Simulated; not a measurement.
**AlH3 with Ga replacing Al: gradients before and after relaxing the atoms**

Start: a supercell of AlH3 (space group R-3c) built from a structure deposited in the COD, with all atoms left at the host's positions.

Space group R-3:H (No. 148); a = 8.8618, c = 11.7744 Å, γ = 120.00°.

| site | Wyckoff | site symmetry | x | y | z |
| --- | --- | --- | --- | --- | --- |
| Ga | 3a | -3. | 0.0000 | 0.0000 | 0.0000 |
| Al2 | 9e | -1 | 0.1667 | 0.8333 | 0.3333 |
| Al5 | 3b | -3. | 0.0000 | 0.0000 | 0.5000 |
| Al6 | 9d | -1 | 0.8333 | 0.1667 | 0.1667 |
| H9 | 18f | 1 | 0.9807 | 0.1473 | 0.5833 |
| H10 | 18f | 1 | 0.4807 | 0.6473 | 0.5833 |
| H11 | 18f | 1 | 0.9807 | 0.6473 | 0.5833 |
| H12 | 18f | 1 | 0.8140 | 0.8140 | 0.2500 |

One atom of each set is listed; the run and its k-mesh use a cell of 32 atoms with edges of 6.45, 6.45, 6.45 Å.

Level of theory: DFT, PBE, plane waves and PAW, scalar-relativistic, 420 eV cutoff, Γ-centred 3×3×3 k-points, Fermi–Dirac smearing 0.01 eV.

The largest force at the start is 0.11 eV/Å. Relaxing the ions at fixed cell moves them by 0.051 Å at most (atom 22, H) and 0.037 Å rms.

| site | moved (Å) | first shell before | first shell after | V_zz before (10²¹ V/m²) | η before |
| --- | --- | --- | --- | --- | --- |
| Ga | 0.000 | 6 H at 1.71 Å | 6 H at 1.73 Å | -0.11 | 0.00 |
| Al2 | 0.000 | 6 H at 1.71 Å | 6 H at 1.72 Å | -0.026 | 0.65 |
| Al5 | 0.000 | 6 H at 1.71 Å | 6 H at 1.72 Å | -0.020 | 0.00 |
| Al6 | 0.000 | 6 H at 1.71 Å | 6 H at 1.72 Å | -0.18 | 0.21 |
| H9 | 0.028 | 2 Al at 1.71 Å, angle 141° | 2 Al at 1.72 Å, angle 140° | 1.32 | 0.15 |
| H10 | 0.051 | 1 Al at 1.71 Å, 1 Ga at 1.71 Å, angle 141° | 1 Al at 1.72 Å, 1 Ga at 1.73 Å, angle 138° | 1.25 | 0.16 |
| H11 | 0.047 | 2 Al at 1.71 Å, angle 141° | 2 Al at 1.72 Å, angle 139° | 1.32 | 0.15 |
| H12 | 0.044 | 2 Al at 1.71 Å, angle 141° | 2 Al at 1.72 Å, angle 139° | 1.32 | 0.15 |

Q: What are V_zz and η after the relaxation?

A: 

```json
{"site": "Ga", "V_zz after": "-0.048", "η after": "0.00", "change of V_zz": "+0.07"}
{"site": "Al2", "V_zz after": "-0.046", "η after": "0.34", "change of V_zz": "–"}
{"site": "Al5", "V_zz after": "0.034", "η after": "0.00", "change of V_zz": "+0.05"}
{"site": "Al6", "V_zz after": "-0.17", "η after": "0.08", "change of V_zz": "+0.01"}
{"site": "H9", "V_zz after": "1.26", "η after": "0.17", "change of V_zz": "-0.06"}
{"site": "H10", "V_zz after": "1.14", "η after": "0.19", "change of V_zz": "-0.11"}
{"site": "H11", "V_zz after": "1.23", "η after": "0.18", "change of V_zz": "-0.09"}
{"site": "H12", "V_zz after": "1.23", "η after": "0.17", "change of V_zz": "-0.09"}
```

The largest change of V_zz along a kept axis is on H10, from 1.25 to 1.14. In per cent, |V_zz| changes by -9 to -4 on H (all sites that start above 0.5). On Al6 V_xx and V_yy change places (or their axes turn by over 50°), so the two values of η hide a larger change. V_zz changes sign on Al5 (same axis). On Al2 the largest principal value lies along another axis in the second run, so the two V_zz can't be compared directly.

The defect repeats with the cell of 32 atoms, so it feels its images: sites between two images don't show the values beside a lone defect, and zeros or small values of η there can come from the images' arrangement. Al and H carry a gradient in the pure host already, so the values there aren't the defect's effect alone.
Before: The neighbours have not yet relaxed around the defect (largest force 0.11 eV/Å), so a real crystal will differ.
After: The relaxation keeps the site symmetry -3 of the start, so the impurity can't leave its site; a start off the site could end lower.

Run times: of two timed runs behind this (inputs of 32 atoms), the shorter took 12 s of wall time and the longer 20 s, on one thread of Arm Neoverse V2. Launch command: `dft run input.yaml --threads 1 --pin off --max-ram 2560MiB --backend cpu --events-out ev --progress --plain --runs-dir out`. The machines were shared, and the program was a development build.
